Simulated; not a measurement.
## Hf3N2: how the energy converges with the cutoff

Hf3N2, R3m, a = 3.188 Å, c = 23.896 Å. The structure is a Materials Project entry; whether it is the stable form wasn't checked. The program: PBEsol, PAW, cutoff varied, Γ-centred 12×12×12 mesh on 5 atoms, Gaussian smearing 0.10 eV; no spin polarisation. Single points at one geometry, the cutoff alone changed; ΔE is the energy at zero smearing over the run at 850 eV (runs within 0.3 meV/atom of it are left out). The runs up to 380 eV lie under the cutoff recommended for these PAW datasets.

| cutoff (eV) | ΔE (meV/atom) |
| --- | --- |
| 150 | 23469.19 |
| 200 | 4660.46 |
| 250 | 977.71 |
| 300 | 168.37 |
| 350 | 33.89 |
| 380 | 12.65 |
| 420 | 3.23 |
| 460 | 1.07 |
| 520 | 0.55 |
| 600 | ? |

Q: Assume ΔE falls exponentially with the cutoff, fit y = ln ΔE against x, the cutoff in eV, to the other rows, and predict the missing value.

A: y = 10.063, 8.447, 6.885, 5.126, 3.523, 2.538, 1.172, 0.068, -0.598. Means x = 336.7, y = 4.1360; Σ(Δx)² = 120200, ΣΔxΔy = -3664; the slope is their ratio. y = 14.40 − 0.03048 x, a factor of ten per 76 eV. At 600 eV this gives ΔE = 0.02 meV/atom. The run gave 0.32, a ratio of 0.06. Between neighbouring rows the decay runs from a factor of ten per 65 eV to one per 340 eV, so one exponential is only a rough guide. The fast fall gives way to a slow tail, so a fit to low cutoffs promises convergence too early.

Cost: 12 runs of about 16 core-minutes in all, on Intel Xeon Processor @ 2.70GHz (shared hosts).